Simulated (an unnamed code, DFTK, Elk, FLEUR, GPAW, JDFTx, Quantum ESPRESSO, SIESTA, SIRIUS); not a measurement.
## One calculation of Al, 9 ways

```
Al
1.0
     0.00000    2.02481    2.02481
     2.02481    0.00000    2.02481
     2.02481    2.02481    0.00000
Al
1
Direct
  0.00000 0.00000 0.00000
```

Alike in all runs: task equation of state; functional PBEsol; k mesh 11 × 11 × 11; occupations fermi-dirac, width 0.05 eV; no spin polarisation; no spin-orbit coupling.

| program and potentials | plane-wave cutoff (eV) | notes | equilibrium volume (Å³/atom) | bulk modulus (GPa) |
| --- | --- | --- | --- | --- |
| SIESTA, files PseudoDojo sr-pbesol-0.4.1-standard, DZP (energy shift 0.003 Ry) | - | atomic basis | 16.22 | 87.8 |
| SIRIUS, all-electron FP-LAPW, apw+lo standard | - | - | 16.20 | 83.1 |
| Elk, all-electron APW+lo, large basis | - | - | 16.20 | 83.1 |
| GPAW, PAW data sets generated for this functional | 600 | - | 16.24 | 83.6 |
| DFTK, PseudoDojo SR PBEsol 0.4.1 standard (PBEsol) | 544 | - | 16.18 | 84.1 |
| JDFTx, PseudoDojo-SR-PBEsol-0.4.1-standard | 544 | - | 16.18 | 84.1 |
| Quantum ESPRESSO, PseudoDojo 0.4.1 SR PBEsol standard | 544 | - | 16.18 | 84.1 |
| FLEUR, all-electron, FLAPW | - | - | 16.21 | 83.1 |
| unnamed code, all-electron LAPW, scalar-relativistic | - | - | 16.20 | 83.1 |

The equilibrium volume spans 16.18 (DFTK, PseudoDojo SR PBEsol 0.4.1 standard (PBEsol)) to 16.24 Å³/atom (GPAW, PAW data sets generated for this functional), with all-electron results at 16.20 to 16.21. The bulk modulus spans 83.1 (Elk, all-electron APW+lo, large basis) to 87.8 GPa (SIESTA, files PseudoDojo sr-pbesol-0.4.1-standard, DZP (energy shift 0.003 Ry)), with all-electron results at 83.1. The bulk modulus of SIESTA, files PseudoDojo sr-pbesol-0.4.1-standard, DZP (energy shift 0.003 Ry) lies far from the others; the cause wasn't traced. Rows in atomic bases carry the error of their basis and grid, which can be large. For a metal such a mesh isn't converged, which the comparison doesn't need.

The functional is the same throughout but for its coding, so the spread measures potentials, basis and numerics; runs on potential files found faulty are left out.

Wall times: PBEsol equation of state in the unnamed code, 16 s on one thread. Time covers all that its run computed. The hosts were shared, and the unnamed code was a development build. Quantum ESPRESSO was version 7.5.
